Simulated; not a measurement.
**RbAlH₈N₄: Electric field gradients**

The cell is a Materials Project structure (computed, not necessarily an observed phase).

Space group P4/n:1 (No. 85); a = 7.6870, c = 5.1266 Å.

```
site  Wyckoff  site symmetry       x       y       z
  Rb       2c            4..  0.5000  0.0000  0.5766
  Al       2a           -4..  0.5000  0.5000  0.0000
  H5       8g              1  0.6663  0.2341  0.1716
  H6       8g              1  0.3787  0.3638  0.5937
   N       8g              1  0.6664  0.5880  0.7671
```

One atom of each set is listed.

All values are calculated (DFT, r2SCAN, plane waves and PAW, scalar-relativistic, 500 eV cutoff, Γ-centred 4×4×6 k-points, Fermi–Dirac smearing 0.02 eV), not measured.

C_Q = eQV_zz/h, which is 24.18 MHz for Q = 1 b and V_zz = 10²¹ V/m²; η = (V_xx − V_yy)/V_zz.

⁸⁷Rb: I = 3/2, Q = 133.5 mb; 27Al: I = 5/2, Q = 146.6 mb; H-2: I = 1, Q = 2.858 mb; N-14: I = 1, Q = 20.44 mb. Quadrupole moments are those of Pyykkö's year-2017 table.

**Question.** What field gradients does the calculation give at each kind of site?

**Answer.** 

```json
{"site": "Rb", "atoms": "2", "first shell": "8 N at 3.18–3.55 Å", "V_zz (10²¹ V/m²)": "1.50", "η": "0.00", "C_Q (MHz)": "4.86"}
{"site": "Al", "atoms": "2", "first shell": "4 N at 1.88 Å", "V_zz (10²¹ V/m²)": "-0.86", "η": "0.00", "C_Q (MHz)": "-3.06"}
{"site": "H5", "atoms": "8", "first shell": "1 N at 1.02 Å", "V_zz (10²¹ V/m²)": "3.58", "η": "0.12", "C_Q (MHz)": "0.248"}
{"site": "H6", "atoms": "8", "first shell": "1 N at 1.02 Å", "V_zz (10²¹ V/m²)": "3.54", "η": "0.12", "C_Q (MHz)": "0.244"}
{"site": "N", "atoms": "8", "first shell": "2 H at 1.02 Å, 1 Al at 1.88 Å; also 1 Rb at 3.18 Å", "V_zz (10²¹ V/m²)": "-6.94", "η": "0.76", "C_Q (MHz)": "-3.43"}
```

An axis of threefold or higher order runs through Rb and Al, so V_zz lies along it and η is zero. At H5 and H6 V_zz points along its bond to N (within 2°) in each case.

The largest force is 0.3 eV/Å, so the atoms aren't at the calculated equilibrium and relaxing them would move these values. Without spin–orbit coupling (the program notes it for Rb) the gradients can shift by some per cent, and by up to a factor of two, as the program warns. With these PAW files V_zz is typically within 2 to 3 % of all-electron values, but misses above 10 % occur on Al.

Timing: a run of the calculation behind this (28 atoms in its input) took 86 s of wall time on one thread of Arm Neoverse V1. Launch command: `dft run input.yaml --threads 1 --pin off --max-ram 2560MiB --backend cpu --events-out ev --progress --plain --runs-dir out`. The host was shared with other jobs. The program was a development build.
